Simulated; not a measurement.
## Choice of functional: Pd

```
Pd
1.0
     0.00000    1.94490    1.94490
     1.94490    0.00000    1.94490
     1.94490    1.94490    0.00000
Pd
1
Direct
  0.00000 0.00000 0.00000
```

The cell comes from COD entry 9008478, which wasn't checked; take it as a given geometry.

Spin polarisation is left out, and whether a magnetic state lies lower isn't shown here.

One fixed cell is solved with several functionals by all-electron LAPW, scalar-relativistically. A positive pressure means that the functional wants a larger cell.

Settings: a Γ-centred 18×18×18 k mesh, Fermi–Dirac smearing of 0.05 eV, basis error target 0.25 meV/atom, no spin polarisation.

```json
{"setting": "PBE", "P (GPa)": "7.51", "lowest level at Γ above −25 eV, from the valence-band top or, without a gap, the Fermi level (eV)": "-7.18"}
{"setting": "LDA", "P (GPa)": "-8.05", "lowest level at Γ above −25 eV, from the valence-band top or, without a gap, the Fermi level (eV)": "-7.30"}
{"setting": "PBEsol", "P (GPa)": "-2.26", "lowest level at Γ above −25 eV, from the valence-band top or, without a gap, the Fermi level (eV)": "-7.28"}
{"setting": "r²SCAN", "P (GPa)": "2.68", "lowest level at Γ above −25 eV, from the valence-band top or, without a gap, the Fermi level (eV)": "-7.15"}
```

Time and hardware: 4 timed runs behind this took 20 to 29 s of wall time each, on one thread of Arm Neoverse V1 (where recorded). Launch command of the longest: `dft run input.yaml --threads 1 --pin off --max-ram 2048MiB --backend cpu --events-out ev --progress --plain --runs-dir out`. Some hosts were shared with other jobs. The program was a development build.
